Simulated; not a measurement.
A sound run on GdBi (Fm-3m), U = 4 eV on Gd f, around-mean-field double counting (DFT, PBE+U, PAW with the program's default frozen-core files, scalar-relativistic):

```yaml
crystal:
  lattice:
    - [0.0, 3.1941487437, 3.1941487437]
    - [3.1941487437, 0.0, 3.1941487437]
    - [3.1941487437, 3.1941487437, 0.0]
  atoms:
    - { symbol: Gd, position: [0.0, 0.0, 0.0], spin: 7.0 }
    - { symbol: Bi, position: [0.5, 0.5, 0.5] }
magnetization:
  spin_polarized: true
kpoints:
  mp_grid: { grid: [9, 9, 9] }
scf:
  occupations: { method: fermi_dirac, width: 0.08 }
hamiltonian:
  xc: pbe
  pseudopotentials: { kind: paw }
  hubbard: { sites: [{ species: Gd, l: f, u_eff: 4 }], double_counting: amf }
output:
  forces: true
  stress: true
  eigenvalues: true
  hubbard: { sites: [{ species: Gd, l: f }] }
  populations: true
```

It converged in 18 iterations. Site moments (μB): Gd1 6.93, Bi2 -0.05. Cell moment 6.96 μB. Pressure 0.52 GPa.

The input is then changed, output keys apart:

```diff
-  hubbard: { sites: [{ species: Gd, l: f, u_eff: 4 }], double_counting: amf }
+  hubbard: { sites: [{ species: Gd, l: f, u_eff: 3.0 }], double_counting: fll }
```

Question: What does the program do with it?

Answer: The run converged. Free energy -21730.4902 eV against -21730.6418 eV (not comparable, since the functional, the files or the filling changed), cell moment 7.01 μB, pressure 0.19 GPa.
```
Gd: projections on atomic orbitals take those of the free atom [Kr 4d10] 4f7 5s2 5p6 5d1 6s2, of charge +0.00 (hamiltonian.pseudopotentials.projection_atoms); the dataset's partial waves leave at most 2.5e-4 of an orbital's norm unspanned inside its sphere
Bi: projections on atomic orbitals take those of the free atom [Xe 4f14] 5d10 6s2 6p3, of charge +0.00 (hamiltonian.pseudopotentials.projection_atoms); the dataset's partial waves leave at most 4.7e-5 of an orbital's norm unspanned inside its sphere
Engine: dft
Pseudopotentials: kind: paw
Pseudopotential: Gd, paw, valence charge 18, recommended cutoff 420 eV (normal), Gd.paw
Pseudopotential: Bi, paw, valence charge 15, recommended cutoff 420 eV (normal), Bi.paw
Functional definition: PBE
  parameter kappa = 0.804
  parameter beta = 0.06672455060314922
  exchange = pbe_x(kappa = kappa, mu = beta*pi^2/3)
  correlation = pbe_c(beta = beta)
Crystal: 2 atoms, lattice volume = 65.177 Å³
Basis set: ecut = 420 eV, 1243 PW (Γ), exchange–correlation on 64×64×64 points (8 copies of the dense FFT grid, shifted against one another)
Bands: 24, of which v1, the nominal top of the filled ones, is band 17 counted from 1 (16 counted from 0)
Symmetry: 48 space group operations
Space group: Fm-3m (ITA 225), of the structure as read, at distance tolerance 4.0e-5 Å
Magnetic group: BNS 225.116 (UNI 1618), of the structure as read, at distance tolerance 4.0e-5 Å
k-points: 35 of 729
Non-local potential: Gd, projectors of the file, l = 0: 3, l = 1: 2, l = 2: 2, l = 3: 3
[...]
  atom   1  Gd    -0.00000000     0.00000000     0.00000000
  atom   2  Bi     0.00000000    -0.00000000     0.00000000
  max |Σ_I F_I| component: 1.99e-28 eV/Å
--- Stress (GPa, compression-positive) ---
        0.191396      -0.000000       0.000000
        0.000000       0.191396      -0.000000
       -0.000000      -0.000000       0.191396
  P = ⅓ Tr σ = 0.1914 GPa (1.914 kbar)
--- Band table (eV; the first three rows and the last of 70) ---
  k-point 0 ↑: bands = ["-34.3333", "-11.6568", "-11.6568", "-11.6568", "-10.4536", "-10.4536", "-10.3997", "-10.3997", "-10.3997", "0.4504", "4.5115", "4.5170", "4.5170", "4.5170", "4.5470", "4.5470", "4.5470", "12.2895", "12.2895", "12.2895", "12.4364", "12.4364", "12.4364", "12.9547"]
  k-point 1 ↑: bands = ["-34.3330", "-11.6687", "-11.6687", "-11.6687", "-10.4403", "-10.4403", "-10.3983", "-10.3983", "-10.3979", "0.5521", "4.5133", "4.5193", "4.5206", "4.5206", "4.5448", "4.5448", "4.5471", "10.9192", "11.4702", "11.4702", "12.5070", "12.5070", "12.6336", "14.0138"]
  k-point 2 ↑: bands = ["-34.3322", "-11.6986", "-11.6976", "-11.6976", "-10.4090", "-10.4090", "-10.3934", "-10.3934", "-10.3933", "0.8277", "4.5175", "4.5292", "4.5298", "4.5298", "4.5396", "4.5396", "4.5475", "9.3782", "10.5920", "10.5920", "12.7774", "12.8500", "12.8500", "15.4268"]
  k-point 34 ↓: bands = ["-31.2306", "-10.5427", "-10.4727", "-10.4173", "-10.4130", "-10.4017", "-9.4578", "-9.4506", "-9.3420", "1.3736", "8.9650", "9.5332", "9.6711", "12.6379", "12.6952", "12.7558", "12.7566", "12.7750", "12.8165", "12.8440", "13.9635", "14.3001", "14.9241", "15.4898"]
Occupation matrices written to <dir>
--- Löwdin populations: 2 sites ---
  site symbol       q [e]    m [muB]
     0     Gd     17.5334     7.1414
     1     Bi     15.4256    -0.1347
  spilling = 0.001242 (of n_electrons = 33.000000)
```

Time and hardware: of two timed runs behind this (inputs of 2 atoms), the shorter needed 9.3 s of wall time and the longer 14 s, on one thread of Arm Neoverse V2. Launch command: `dft run input.yaml --threads 1 --pin off --max-ram 3072MiB --backend cpu --events-out ev --progress --plain --runs-dir out`. The hosts were shared, and the program was a development build.
